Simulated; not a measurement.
An input:

```yaml
crystal:
  lattice:
    - [0.0, 2.4991196901, 2.4991196901]
    - [2.4991196901, 0.0, 2.4991196901]
    - [2.4991196901, 2.4991196901, 0.0]
  atoms:
    - { symbol: Th, position: [0.0, 0.0, 0.0] }
hamiltonian:
  xc: r2scan
  pseudopotentials:
    kind: paw
    paw:
      Th: "pseudopotentials/Th.paw"
basis:
  ecutwfc: 500
  fft_grid_basis: typed
kpoints:
  mp_grid: { grid: [18, 18, 18], shift: [0, 0, 0] }
magnetization:
  spin_polarized: false
scf:
  occupations: { method: fermi_dirac, width: 0.1 }
```

and its output:

```
Engine: dft, aarch64-unknown-linux-gnu
Pseudopotentials: kind: paw
Pseudopotential: Th, paw, valence charge 12, recommended cutoff 500 eV (meta_gga) 
Functional definition: r2SCAN
  parameter k0 = 0.174
  parameter k1 = 0.065
  parameter a1 = 4.9479
  exchange = r2scan_x(k0 = k0, k1 = k1, a1 = a1)
  correlation = r2scan_c
Crystal: 1 atoms, lattice volume = 31.217 Å³
Basis set: ecut = 500 eV, 821 PW (Γ), exchange–correlation on 108×108×108 points (64 copies of the dense FFT grid, shifted against one another)
Bands: 10, of which v1, the nominal top of the filled ones, is band 6 counted from 1 (5 counted from 0)
Symmetry: 48 space group operations
Space group: Fm-3m (ITA 225), of the structure as read, at distance tolerance 3.1e-5 Å
k-points: 195 of 5832
Non-local potential: Th, projectors of the file, l = 0: 3, l = 1: 2, l = 2: 2, l = 3: 3
PAW form: soft (Blöchl's): semilocal exchange-correlation on the pseudo side does not see the compensation charge
PAW frozen core: Th, regenerated for the run's functional (the file was generated under x = pbe(κ = 0.804, μ = 0.2195149727645171), c = pbe(β = 0.06672455060314922))
PAW one-centre angular grid: Th, 974 points (default); XC on 160 Gauss nodes
Initial density: superposition of atomic densities (neutral atoms: chi_scale 0, normalization atom), corrected by the library's trained network
Initial wavefunctions: pseudopotential atomic-orbital guess
Functional: x = r2scan, c = r2scan; τ floored in thin density (d = 2e-4 eV/Å³)
SCF iter   1: F=—  HF=-13244.512965 eV  |F-HF|=—  |Δ(HF+E_count)|=         —  Δρ=7.83e-3  dr2=2.06e-2  dr2_τ=3.90e-3  ethr=1.77e-3  ⟨swp⟩=4.3  Hψ=10094  notcnv=0
SCF iter   2: F=—  HF=-13244.570491 eV  |F-HF|=—  |Δ(HF+E_count)|=   5.75e-2  Δρ=4.65e-3  dr2=5.69e-3  dr2_τ=2.07e-4  ethr=1.72e-4  ⟨swp⟩=2.1  Hψ=5285  notcnv=0
SCF iter   3: F=—  HF=-13244.573124 eV  |F-HF|=—  |Δ(HF+E_count)|=   2.63e-3  Δρ=6.12e-4  dr2=7.50e-5  dr2_τ=1.24e-5  ethr=4.74e-5  ⟨swp⟩=2.1  Hψ=3691  notcnv=0
SCF iter   4: F=—  HF=-13244.573237 eV  |F-HF|=—  |Δ(HF+E_count)|=   1.13e-4  Δρ=1.00e-4  dr2=2.04e-6  dr2_τ=1.71e-7  ethr=6.25e-7  ⟨swp⟩=2.0  Hψ=3194  notcnv=0
SCF iter   5: F=—  HF=-13244.573238 eV  |F-HF|=—  |Δ(HF+E_count)|=   1.56e-6  Δρ=2.46e-5  dr2=1.13e-7  dr2_τ=4.72e-9  ethr=1.70e-8  ⟨swp⟩=2.0  Hψ=2983  notcnv=0
SCF iter   6: F=-13244.573238 eV  HF=-13244.573238 eV  |F-HF|=9.67e-9  |Δ(HF+E_count)|=   2.84e-7  Δρ=5.14e-6  dr2=5.01e-9  dr2_τ=1.14e-9  ethr=8.33e-10  ⟨swp⟩=2.4  Hψ=3979  notcnv=0
SCF 1 converged in 6 iterations: F = -13244.573238 eV  dr2 = 5.01e-9
SCF converged after 6 iterations
Free energy (F): -13244.573238 eV
Harris-Foulkes:  -13244.573238 eV  (|F-HF|=9.67e-9)
Internal energy: -13244.534943 eV  (E = F + TS)
E sigma→0 (E₀):  -13244.554091 eV
Entropy (-TS):   -0.038295 eV (-38.295 meV/atom)
Fermi energy:    16.319732 eV
--- Per-component energies (eV) ---
  E_band       = 0.952815
  E_kinetic    = 225.767545
  E_local      = -303.421736  (includes V_loc(G=0)·N_el)
  E_nonlocal   = 157.045390
  E_hartree    = 74.931221
  E_xc         = -372.339176
  E_vxc        = -195.560200  (∫ρ·V_xc dr)
  E_paw        = -12075.637512  (= ΣΔE_a)
  E_vpaw       = -42.903474  (= ΣTr[D̂ρ^β])
  E_aug_tail   = -0.000000  (compensation charges beyond the density's cutoff)
  E_vtau       = 10.163253  (kinetic-family band-sum trace: ∫τ·v_τ [+ j·A + Jᵃ·Aᵃ] dr)
  E_ewald      = -951.028473
  E_core_change = 0.147799  (= ΣΔE_core)
  E_smearing   = -0.038295  (= −TS)
  E_closure    = -0.000000  (closes the sum)
  Σ components = -13244.573238   (vs F -13244.573238, Δ=0.00e0)
```

The run behind this took 3.3 s (wall time) on 4 threads (processor not recorded). The program was a development build.
